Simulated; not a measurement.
HF on a (111) slab of TaN (Fm-3m (No. 225)), 6 planes, outer planes N (top) and Ta (bottom), 1 a cell of 33.3 Å², relaxed and still whole (its atoms last):

```
CELL_PARAMETERS angstrom
6.20149 0.00000 0.00000
-3.10075 5.37065 0.00000
0.00000 0.00000 24.32937
ATOMIC_POSITIONS crystal
Ta 0.16667 0.33333 0.32882
Ta 0.16667 0.83333 0.32882
Ta 0.66667 0.33333 0.32882
Ta 0.66667 0.83333 0.32882
N 0.33333 0.16667 0.38085
N 0.33333 0.66667 0.38085
N 0.83333 0.16667 0.38085
N 0.83333 0.66667 0.38085
Ta 0.50000 0.50000 0.43288
Ta 0.50000 0.00000 0.43288
Ta 0.00000 0.50000 0.43288
Ta 0.00000 0.00000 0.43288
N 0.68368 0.34486 0.48444
N 0.66201 0.82887 0.48516
N 0.15841 0.34653 0.48451
N 0.15612 0.81023 0.48463
Ta 0.81238 0.65614 0.54629
Ta 0.80876 0.15359 0.54408
Ta 0.31154 0.65457 0.55012
Ta 0.32541 0.16097 0.52896
N 0.98227 0.48963 0.58266
N 0.98910 0.99500 0.57758
N 0.48675 0.49460 0.58020
N 0.48649 0.98990 0.58020
F 0.15618 0.16392 0.68312
H 0.08311 0.08503 0.64938
```

All numbers below come from an electronic-structure code, DFT PBE+D3(BJ), scalar-relativistic, plane waves, PAW. Plane waves to 420 eV, a k mesh through Γ of 4×4×1 on the computed 26-atom cell and Gaussian smearing (0.10 eV); no spin polarisation. The cell repeats along c with a dipole correction in the vacuum.

It binds with 0.53 eV a molecule against the clean slab and the free molecule (no zero-point or thermal terms); its shortest contact is H–N 1.84 Å. Take first-order desorption with no barrier to adsorption, no reaction on the face and an assumed prefactor of 10^13 s⁻¹.

(1) How long does a molecule stay at 573 K?

(2) Where does its peak lie in a desorption experiment heated at 1 K/s?

(3) Is this physisorption or chemisorption?

Answers

(1) τ = ν⁻¹·exp(E/k_BT) with k_BT = 0.0494 eV: E/k_BT = 10.7, so τ ≈ 5×10^-9 s. At about one hit a site a second (10⁻⁶ mbar) the coverage is near τ × 1 s⁻¹, so a layer needs roughly 2×10^2 mbar.

(2) The peak obeys E/(k_B·T_p²) = (ν/β)·exp(−E/k_BT_p). Solving gives T_p ≈ 194 K (E/k_BT_p = 31.7). An error of 0.1 eV in E moves it by about 37 K, and larger molecules have larger prefactors, which lowers it.

(3) The tightest contact, H–Ta 3.22 Å, is 1.60 times the sum of covalent radii, and deformation and lateral interaction add up to -0.26 eV; under 0.01 e cross the plane between them. This is physisorption.

The reference crystal is the rock-salt form of TaN, which isn't its usual structure.

Wall times, where recorded: PBE+D3(BJ) cell relaxation (2 atoms), 6.8 s on 4 threads; PBE+D3(BJ) single point (3 runs, 2 to 26 atoms), 1.4 to 14 s each on 4 threads; PBE+D3(BJ) relaxation (4 runs, 2 to 26 atoms), 37 s to 6.4 min each on 1 to 4 threads. They ran on Arm Neoverse V1 or Intel Xeon 6975P-C (Granite Rapids), where recorded. Launch command of the longest: `dft run input.yaml --threads 4 --pin off --max-ram 10240MiB --backend cpu --events-out ev --progress --plain --runs-dir out`. Each time covers all that its run computed. Some hosts were shared, and the program was a development build.
